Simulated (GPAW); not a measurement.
Wanted: an ASE script for a GPAW 26.7.0 run.

- Task: single point
- Functional: PBE
- Potentials or basis: GPAW PAW data sets (gpaw-data 1.2.1), newer versions
- Cutoff: 450 eV
- Basis: pw
- k mesh: 8 × 8 × 7
- Occupations: fermi-dirac, width 0.01 eV
- Spin: no spin polarisation
- Hubbard terms: Ti d U = 5 eV
- Maxiter: 150
- Data set: S v3

TiS:

```
Ti S
1.0
     3.26717    0.00000    0.00000
    -1.63359    2.82945    0.00000
     0.00000    0.00000    3.21706
Ti S
1 1
Direct
  0.66667 0.33333 0.00000
  0.00000 0.00000 0.50000
```

The cell comes from a database or a generator and needn't be the stable form of this composition.

These files were run (other wordings do the same):

run.py

```python
from ase import Atoms
from ase.dft.bandgap import bandgap
from ase.io import write
from ase.units import GPa
from gpaw import GPAW, PW

atoms = Atoms(['Ti', 'S'],
              cell=[[3.2671707815, 0.0, 0.0],
                    [-1.6335853908, 2.8294528953, 0.0],
                    [0.0, 0.0, 3.21706211]],
              scaled_positions=[[0.6666666667, 0.3333333333, 0.0],
                                [0.0, 0.0, 0.5]],
              pbc=True)

calc = GPAW(mode=PW(450),
            xc='PBE',
            kpts={'size': (8, 8, 7), 'gamma': True},
            occupations={'name': 'fermi-dirac', 'width': 0.01},
            setups={'S': 'v3', 'Ti': ':d,5.0'},
            nbands=-10,
            convergence={'density': 1e-05, 'energy': 1e-05},
            maxiter=150,
            txt='gpaw.txt')
atoms.calc = calc
energy = atoms.get_potential_energy()
forces = atoms.get_forces()
stress = atoms.get_stress()
calc.write('gs.gpw')
write('result.traj', atoms)
print(f'Energy: {energy:.6f} eV')
print('Forces (eV/A):')
print(forces.round(4))
print('Stress (GPa):', (stress / GPa).round(3))
print('Fermi level:', round(calc.get_fermi_level(), 4), 'eV')
print(f'Gap: {bandgap(calc)[0]:.4f} eV, direct: {bandgap(calc, direct=True)[0]:.4f} eV')
```

Potentials or basis: GPAW PAW data sets (gpaw-data 1.2.1), newer versions, pw.

Command:

```console
$ OMP_NUM_THREADS=1 python run.py
```

Results of the run:

```json
{"Pressure": "6.2 GPa", "Band gap on the k mesh": "none (metal or under the smearing width)"}
```

Caveat: the cutoff is short for stress and forces, so pressures can be off by a GPa or more; U without spin polarisation on a metal has little footing.

It took 6.5 s on 1 thread of Intel(R) Xeon(R) 6975P-C (Granite Rapids), with other jobs on the host, peak memory 0.14 GiB.
